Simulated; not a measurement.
**NbIr: the effect of target pressure**

NbIr:

```
CELL_PARAMETERS angstrom
2.85035 0.00000 0.00000
0.00000 2.85035 0.00000
0.00000 0.00000 3.86100
ATOMIC_POSITIONS crystal
Ir 0.00000 0.00000 0.00000
Nb 0.50000 0.50000 0.50000
```

Alike in all runs:

```yaml
Program: an electronic-structure code
Task: relaxation of cell and atoms
Functional: PBEsol
Potentials_or_basis: built-in PAW
Cutoff: "420 eV (not typed: the program's choice for these potentials)"
k_mesh: 9 × 9 × 7
Occupations: fermi-dirac, width 0.05 eV
Spin: no spin polarisation
```

Each run relaxes the cell or the atoms first.

| target pressure | relaxed volume (Å³/atom) |
| --- | --- |
| 0 GPa | 15.54 |
| 2 GPa | 15.43 |
| 5 GPa | 15.27 |
| 10 GPa | 15.03 |
| 20 GPa | 14.60 |
| 30 GPa | ? |

**Question.** What does the run with target pressure 30 GPa give?

**Answer.** Relaxed volume 14.22 Å³/atom.

Worked out: In Murnaghan's law V^(-B') rises as a straight line in P. The other rows fit best with B' = 4.8, V0 = 15.54 Å³/atom and B0 = 275 GPa, which gives 14.24 Å³/atom at 30 GPa, against the run's 14.22.

Caveats: the plane-wave basis is chosen anew once the cell has moved, so the energies of steps on either side of that aren't comparable; the PAW data sets come from PBE, with cores solved anew for the run's functional, which leaves a small shift of forces and pressure.

Run times: 6 timed runs behind this (PBEsol cell relaxation; inputs of 2 atoms) took 5.7 to 7.3 s of wall time each (median 6.8 s), on 2 threads of Arm Neoverse V1. Launch command: `dft run input.yaml --threads 2 --pin off --max-ram 5632MiB --backend cpu --events-out ev --progress --plain --runs-dir out`. The hosts were shared with other jobs. The program was a development build.
